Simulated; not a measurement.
**Zone-centre modes in ZrS**

These are results of DFT r2SCAN, scalar-relativistic, plane waves, PAW, not measurements. Cutoff 500 eV, Γ-centred 20×20×20 k-points, Gaussian smearing of 0.15 eV. No spin polarisation.

The starting cell (relaxed at this level; it needn't be the usual structure):

```
Zr S
1.0
     0.00000    2.61246    2.61246
     2.61246    0.00000    2.61246
     2.61246    2.61246    0.00000
Zr S
1 1
Cartesian
  0.0000 0.0000 0.0000
  2.6125 2.6125 2.6125
```

Harmonic modes by finite displacements of 0.02 Å, without the LO–TO term.

(1) At this geometry, is the structure stable against these modes?

(2) List the wavenumbers in cm⁻¹.

Results:

(1) Yes: no mode is imaginary beyond 10 cm⁻¹, and only the three translations lie near zero.

(2) 0, 0, 0, 242, 242, 242.

Cost: 1 run of about 1.1 core-minutes, on Intel Xeon 6975P-C (Granite Rapids) (shared hosts).